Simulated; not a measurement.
**Two states of NiF2**

```
Ni F
1.0
     4.63411    0.00000    0.00000
     0.00000    4.63411    0.00000
     0.00000    0.00000    3.07266
Ni F
2 4
Direct
  0.00000 0.00000 0.00000
  0.50000 0.50000 0.50000
  0.30200 0.30200 0.00000
  0.19800 0.80200 0.50000
  0.69800 0.69800 0.00000
  0.80200 0.19800 0.50000
```

Single point with PBE, with U_eff = 3.71 eV on Ni d (all-electron-ortho-atomic projectors). Cutoff 420 eV, PAW datasets, 5×5×8 Γ-centred k mesh, fermi-dirac filling (width 0.1 eV).

State A: Ni1 up, Ni2 up (collinear spin). State B: Ni1 up, Ni2 down (collinear spin).

Compare the two self-consistent states.

State B is lower by 10.6 meV an atom at zero smearing.

```json
{"state": "A", "free energy (meV/atom)": "10.6", "largest moment in a small sphere (μB)": "1.72", "net moment (μB/cell)": "4.00", "gap on mesh (eV)": "3.20", "pressure (GPa)": "7.8", "largest force (eV/Å)": "0.09"}
{"state": "B", "free energy (meV/atom)": "0.0", "largest moment in a small sphere (μB)": "1.70", "net moment (μB/cell)": "0.00", "gap on mesh (eV)": "3.89", "pressure (GPa)": "7.4", "largest force (eV/Å)": "0.06"}
```

Origin: a database entry at a rescaled volume. Caveats: gaps of Fe, Co and Ni magnets come out low on these datasets; an odd or shifted mesh can miss the band edges, so this level's true gap may be smaller.

Of two timed runs behind this (inputs of 6 atoms), the shorter took 79 s of wall time and the longer 98 s, on one thread (processor not recorded). The program was a development build.
